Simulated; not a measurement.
## A film clamped to a substrate in W3N4

Computed with DFT PBE, scalar-relativistic, plane waves, PAW. Cutoff 420 eV, Γ-centred 10×10×10 k-points, Gaussian smearing of 0.15 eV. Spin–orbit coupling is left out, which matters for the heavy elements here. No spin polarisation. Energies are free energies at this smearing, counted from the undisturbed cell; pressure is positive in compression.

The starting cell (relaxed at this level; with this scan's settings it stands at -0.2 GPa; it needn't be the usual structure):

```xyz
7
Lattice="4.2161 0.0000 0.0000 0.0000 4.2161 0.0000 0.0000 0.0000 4.2161" Properties=species:S:1:pos:R:3 pbc="T T T"
W     2.1081    2.1081    0.0000
W     0.0000    2.1081    2.1081
W     2.1081    0.0000    2.1081
N     2.1081    2.1081    2.1081
N     2.1081    0.0000    0.0000
N     0.0000    2.1081    0.0000
N     0.0000    0.0000    2.1081
```

The cell (7 atoms, V0 = 74.95 Å³) is strained by p along both x and y and by q along z, fractional coordinates fixed. τp = (1/V0) ∂E/∂p = (σxx + σyy)(1 + p)(1 + q) and τq = (1/V0) ∂E/∂q = σzz(1 + p)², with tension positive.

```csv
p,q,ΔE (meV/atom),τp (GPa),τq (GPa)
0.000,0.000,0.00,0.35,0.17
-0.025,0.000,39.43,-49.89,-8.33
0.025,0.000,33.93,38.58,7.71
0.000,-0.025,16.51,-7.43,-21.28
0.000,0.025,13.44,8.53,15.05
```

**Question.** Get the second derivatives of the energy density.

**Answer.** Central differences give A = ∂τp/∂p = 1769 GPa (C11 + C22 + 2 C12), C = ∂τq/∂q = 727 GPa (C33) and the cross term B = ∂τq/∂p = 321 GPa (C13 + C23); ∂τp/∂q = 319 GPa must equal B, and any difference shows higher-order terms. The ions are clamped. In a cubic crystal C11 = C = 727, C12 = B/2 = 160 GPa and A should be 2(C11 + C12) = 1774 GPa; the bulk modulus is (C11 + 2 C12)/3 = 349 GPa.

**Question.** A film of this crystal grows with z along the normal on a substrate that imposes p. How does its thickness respond, and what does the misfit cost?

**Answer.** Count p and q from the stress-free cell. A free surface needs τq = 0, so q = −(B/C) p = -0.44 p. The energy density left is (A − B²/C) p²/2 = M p², with the biaxial modulus M = 814 GPa; a misfit of 1 % costs 5.44 meV/atom, against 5.91 meV/atom if the thickness were held.

At p = -0.050 the energies along q are 308.7 (q = -0.050), 221.2 (q = -0.025), 175.9 (q = 0.000), 161.8 (q = 0.025), 168.7 (q = 0.050) meV/atom.

**Question.** Does the linear rule hold at this misfit?

**Answer.** A parabola through the lowest point and its neighbours has its minimum at q = 0.029, 161.5 meV/atom. With the stress left in the starting cell, τp0 and τq0, linear elasticity gives q = −(τq0 + Bp)/C = 0.022 and E = V0(τp0 p + τq0 q + Ap²/2 + Bpq + Cq²/2)/N = 135.1 meV/atom. The energies differ by more than a tenth, so the quadratic law fails here: the gap holds the anharmonic part, with some error from the wide steps. Cubic terms also shift the vertex of so wide a parabola.

In a metal these slopes depend on the k mesh and the smearing.

The cell is far stiffer along a cube axis (C11 = 727 GPa) than in the coupling between axes (C12 = 160 GPa). This fits its rocksalt-like framework with ordered metal vacancies: axial strain directly stretches or compresses straight W–N contacts, where W 5d–N 2p σ overlap and short-range repulsion are strong, while the coupling between perpendicular contacts is weaker. The film therefore recovers only a small part of the misfit energy by changing thickness.

Compression costs more than equal tension in both strain directions, as expected when repulsion steepens at short distances. This probably explains why the harmonic estimate is too low at p = -0.050, and suggests that an equally large tensile misfit would cost less.

Every atom sits on an inversion centre that these strains preserve, so no internal force arises by symmetry. Holding the fractional coordinates fixed thus leaves out no linear internal relaxation, and the elastic constants aren't inflated by it. Resistance to shear, and to distortions that break the inversion symmetry, remains untested.

Time and hardware: 25 of the runs behind this (PBE single point; inputs of 7 atoms) needed 8.1 to 27 s of wall time each (median 19 s), on 2 threads of Intel Xeon at 2.5 GHz (Skylake/Cascade Lake). Launch command: `dft run input.yaml --threads 2 --pin off --max-ram 5120MiB --backend cpu --events-out ev --progress --plain --runs-dir out`. The hosts were shared with other jobs. The program was a development build.
